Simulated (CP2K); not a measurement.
The system is NiO2.

```xyz
3
Lattice="7.1598 0.0000 0.0000 6.6106 2.7500 0.0000 6.6106 1.3201 2.4124" Properties=species:S:1:pos:R:3 pbc="T T T"
Ni    0.0000    0.0000    0.0000
O     7.7201    1.5417    0.9138
O    12.6609    2.5284    1.4986
```

The cell comes from a database or a generator and needn't be the stable form of this composition.

Base run:

| Item | Value |
| --- | --- |
| Program | CP2K 2026.2 |
| Functional | PBE |
| Potentials or basis | GTH_POTENTIALS Ni GTH-PBE-q18; POTENTIAL_UZH O GTH-PBE-q6; TZVP-MOLOPT-SR-GTH, TZVP-MOLOPT-PBE-GTH basis |
| Density cutoff | 8163 eV |
| k mesh | 11 × 11 × 11 |
| Occupations | fermi-dirac, width 0.0259 eV |
| Spin | collinear spin, ferromagnetic start |
| Starting moments | [1.0, 0.0, 0.0] μB |

Its results: pressure 2.1 GPa; largest force 0.171 eV/Å.

The run is repeated on the same cell with these changes: functional from PBE to PBEsol; occupations from fermi-dirac, width 0.0259 eV to fermi-dirac, width 0.05 eV. What comes out?

Pressure -2.4 GPa; largest force 0.266 eV/Å.

Caveats: the basis of atomic orbitals isn't converged, which shifts pressures, moduli and gaps; the potentials were made for another functional, which shifts forces and pressure (some runs).

Wall times with 3 atoms in the input: PBEsol band structure, 12 min; PBE band structure, 12 min. They ran on one thread of Intel Xeon Platinum 8259CL (Skylake/Cascade Lake). Launch command: `OMP_NUM_THREADS=1 cp2k.psmp -i nio2_bands.inp -o nio2_bands.out`. The times give a sense of scale, and aren't a controlled comparison. The hosts were shared, so the times are rough.
